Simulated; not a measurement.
The system is MnPd.

```
Pd Mn
1.0
     2.87700    0.00000    0.00000
     0.00000    2.87700    0.00000
     0.00000    0.00000    3.58500
Pd Mn
1 1
Direct
  0.50000 0.50000 0.50000
  0.00000 0.00000 0.00000
```

| Item | Value |
| --- | --- |
| Program | unnamed code |
| Task | relaxation of cell and atoms |
| Functional | PBE |
| Dispersion | D4 |
| Potentials or basis | built-in PAW |
| Cutoff | 420 eV (not typed: the program's choice for these potentials) |
| k mesh | 9 × 9 × 8 |
| Occupations | fermi-dirac, width 0.05 eV |
| Spin | collinear spin, ferromagnetic start |
| Starting moments | [0.0, 4.0] μB |

At the start: volume 14.84 Å³/atom.

Q: Where does the relaxation end?

A: It ends after 6 steps and the volume is 14.80 Å³/atom (-0.3 %); space group P4/mmm (No. 123, to 0.05 Å); moment 4.45 μB per cell.

The path:
| step | energy change (eV) | largest force (eV/Å) | volume (Å³) |
| --- | --- | --- | --- |
| 1 | 0.0000 | 0.0000 | 29.67 |
| 2 | -0.0202 | 0.0000 | 29.53 |
| 3 | -0.0266 | 0.0000 | 29.68 |
| 4 | -0.0268 | 0.0000 | 29.54 |
| 5 | -0.0268 | 0.0000 | 29.59 |
| 6 | -0.0267 | 0.0000 | 29.59 |

Final structure:
```xyz
2
Lattice="2.9658 0.0000 0.0000 0.0000 2.9658 0.0000 0.0000 0.0000 3.3646" Properties=species:S:1:pos:R:3 pbc="T T T"
Pd    1.4829    1.4829    1.6823
Mn    0.0000    0.0000    0.0000
```

Caveat: the plane-wave basis is chosen anew once the cell has moved, so the energies of steps on either side of that aren't comparable; pairwise dispersion overbinds metals, which lowers pressure and volume.

Cost: the PBE+D4 cell relaxation behind this (2 atoms in its input) took 11 s of wall time on 2 threads of Intel Xeon 6975P-C (Granite Rapids), with a peak memory of 0.43 GiB. The command was `dft run input.yaml --threads 2 --pin off --max-ram 5632MiB --backend cpu --events-out ev --progress --plain --runs-dir out`. The host was shared with other jobs. The program was a development build.
